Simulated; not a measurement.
Here is a calculation.

input.yaml

```yaml
crystal:
  lattice:
    - [3.559, 0.0, 0.0]
    - [0.0, 3.559, 0.0]
    - [0.0, 0.0, 3.559]
  atoms:
    - { symbol: Au, position: [0.0, 0.0, 0.0] }
    - { symbol: "Y", position: [0.5, 0.5, 0.5] }
kpoints:
  mp_grid: { grid: [8, 8, 8] }
scf:
  occupations: { method: fermi_dirac, width: 0.05 }
hamiltonian:
  xc: pbe
  pseudopotentials: { kind: all_electron, lapw: { basis_error: 0.001 } }
output:
  forces: true
  stress: true
  eigenvalues: true
  populations: true
```

Potentials or basis: all-electron LAPW, scalar-relativistic.

Command:

```sh
$ dft run input.yaml --threads 1 --pin off --max-ram 3072MiB --backend cpu --events-out ev --progress --plain --runs-dir out
```

Q: Estimate the pressure.

A: 3.4 GPa.

Q: Estimate the band gap on the k mesh.

A: None (metal or under the smearing width).

The run has no spin-orbit coupling, so splittings on Au are missing.

Time and hardware: the PBE single point behind this (2 atoms in its input) took 27 s of wall time on one thread of Arm Neoverse N1, with a peak memory of 0.32 GiB. The host was shared, and the program was a development build.
